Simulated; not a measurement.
# CuCClO, space group Pmn2_1: a scan of one input key

Program: the program's Python interface.

Interactive session:
```pycon
>>> import warnings
>>> import dft as az
>>> KMESH = (6, 4, 4)
>>> FILLING = "gaussian"
>>> SMEARING_WIDTH = 0.05
>>> warnings.simplefilter("ignore", az.DeckWarning)
>>> system = (
...     az.Lattice.orthorhombic(3.662273, 8.383421, 5.047684)
...     .space_group(31, hermann_mauguin="Pmn21")
...     .atom("Cu", (0.5, 0.142377, 0.505145))
...     .atom("C", (0.0, 0.679912, 0.206823))
...     .atom("Cl", (0.0, 0.111476, 0.210854))
...     .atom("O", (0.0, 0.565166, 0.332577))
... )
>>> calc = system.calculation()
>>> calc = calc.functional(az.Functional.PBESOL)
>>> calc = calc.basis(34 * az.Ry)
>>> calc = calc.kpoints(*KMESH).occupations(FILLING, width=SMEARING_WIDTH)
>>> calc = calc.band_table()
>>> typed = calc.input()
>>> rows = []
>>> for value in [4, 6, 9]:
...     edited = typed.set(az.key.basis.ecutrho_ratio, value)
...     rep = az.Session.from_dict(edited).plan().execute().report
...     rows.append((value, rep["free_energy_ev"], rep["n_iterations"], len(rep["eigenvalues_ev"][0]) if "eigenvalues_ev" in rep else 0))
...
>>> lines = [",".join(["density ratio", "F eV", "iterations", "bands listed"])] + [",".join(f"{v:.4f}" if isinstance(v, float) else str(v) for v in row) for row in rows]
>>> print("\n".join(lines))
density ratio,F eV,iterations,bands listed
4,-16913.3747,10,42
6,-16913.3747,10,42
9,-16913.3747,10,42
>>> with open("edit.csv", "w") as handle:
...     handle.write("\n".join(lines) + "\n")
...
103
```

Absolute energies stand on the zero of these potentials, so only differences at equal settings mean something. A total without «per atom» is that of the whole cell that was run. Spin is left out of this run. Without a Hubbard U or exact exchange, semilocal functionals often make such 3d compounds metallic or too weakly gapped. The structure comes from a database of computed cells and needn't be a stable or known phase. Wall time of the script: 2.4 min on 1 thread of Arm Neoverse N1, on a shared host, peak memory 0.64 GiB.
